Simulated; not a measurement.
**Y₂In at several levels of theory**

One geometry, relaxed with PBE, and single points on it; plane waves with PAW potentials, scalar-relativistic unless the row names spin-orbit coupling. No spin polarisation. Meshes are on the primitive cell of 6 atoms. Gaps are the least over mesh and band path; pressure is positive in compression. Smearing is Gaussian, 0.10 eV.

```
Y In
1.0
     5.40694    0.00000    0.00000
    -2.70347    4.68255    0.00000
     0.00000    0.00000    6.76782
Y In
4 2
Cartesian
  0.0000 3.1217 5.0759
  2.7035 1.5608 1.6920
  0.0000 0.0000 0.0000
  0.0000 0.0000 3.3839
  0.0000 3.1217 1.6920
  2.7035 1.5608 5.0759
```

```
level cutoff (eV) k mesh gap (eV) pressure (GPa) rough cost with bands (core-min)
  PBE          420   9×9×6         0             0.0                                 2
```

**Question.** What do r2SCAN, PBE with spin-orbit coupling, PBEsol give on the same cell?

**Answer.**
```tsv
level	cutoff (eV)	k mesh	gap (eV)	pressure (GPa)	rough cost with bands (core-min)
r2SCAN	500	9×9×6	0	-0.3	3
PBE with spin-orbit coupling	420	9×9×6	0	-0.1	8
PBEsol	420	9×9×6	0	-2.5	2
```

Hardware for the timed runs behind this: one thread of Intel Xeon Platinum 8375C (Ice Lake), where recorded. Some hosts were shared, and the program was a development build.
